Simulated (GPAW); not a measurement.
Runs of GPAW 26.7.0 on Pd. Symmetry: Fm-3m, No. 225, cubic system. The conventional cell has a = 3.893 Å, b = 3.893 Å, c = 3.893 Å, α = 90.00°, β = 90.00°, γ = 90.00°. Around Pd (site symmetry m-3m) lie 12 Pd at 2.75 Å. 

```csv
task,level,potentials or basis,spin,cell,k mesh,cutoff (eV),smearing,maxiter,optimizer,fmax,max steps,convergence,grid spacing,other keys,gap on the mesh (eV),pressure (GPa)
relaxation of cell and atoms,RPBE+D4,"the program's PAW data sets (release 1.2.1) made for this functional, pw",off,relaxed,12 × 12 × 12,600,fermi-dirac 0.05 eV,150,LBFGS,0.05 eV/Å,60,density=1e-05 forces=0.0001,-,-,none,0.5
relaxation of cell and atoms,revPBE+D4,"the program's PAW data sets (release 1.2.1) made for this functional, pw",off,relaxed,12 × 12 × 12,600,fermi-dirac 0.05 eV,150,LBFGS,0.02 eV/Å,100,density=1e-05 forces=0.0001,-,-,none,0.0
band structure,PBE,"GPAW PAW data sets (gpaw-data 1.2.1), pw","SOC, no magnetisation",as given,9 × 9 × 9,600,fermi-dirac 0.05 eV,150,-,-,-,-,-,-,-,6.7
single point,PBE,"GPAW PAW data sets (gpaw-data 1.2.1), pw",off,as given,12 × 12 × 12,600,gaussian 0.027 eV,150,-,-,-,-,-,-,none,6.8
single point,PBE,"GPAW PAW data sets (gpaw-data 1.2.1), pw",off,as given,12 × 12 × 12,600,gaussian 0.1 eV,150,-,-,-,-,-,-,none,(a)
single point,PBE,"GPAW PAW data sets (gpaw-data 1.2.1), pw",off,as given,9 × 9 × 9,900,fermi-dirac 0.05 eV,80,-,-,-,-,-,"several, not listed",none,6.8
single point,RPBE,"the program's PAW data sets (release 1.2.1) made for this functional, pw",off,as given,12 × 12 × 12,600,gaussian 0.1 eV,150,-,-,-,-,-,-,none,11.8
single point,PBE,"GPAW PAW data sets (gpaw-data 1.2.1), pw",off,as given,12 × 12 × 12,600,gaussian 0.028 eV,150,-,-,-,-,-,-,none,6.8
```

Question: Fill in the values left out.

Answer: (a) 6.9.

Caveats: the real-space grid changes only in steps as the cell moves (some runs); pairwise dispersion overbinds metals, which lowers pressure and volume (some runs); spin-orbit coupling was added after a scalar SCF, so levels and gaps hold it while energy, forces, pressure and moments don't (some runs); this program's spin-orbit splittings come out too wide for heavy elements (some runs).

A k mesh can miss the band edges, and rows without SOC leave out spin-orbit coupling on Pd.

A gap of «none» marks a metal or a gap under the smearing width.

Wall times: RPBE single point, 11 s; PBE single point (4 runs), 9.3 to 11 s each; PBE band structure, 15 s; RPBE+D4 cell relaxation, 23 s; revPBE+D4 cell relaxation, 32 s. They ran on one thread of Arm Neoverse V1. This isn't a like-for-like benchmark. The hosts were shared with other jobs.
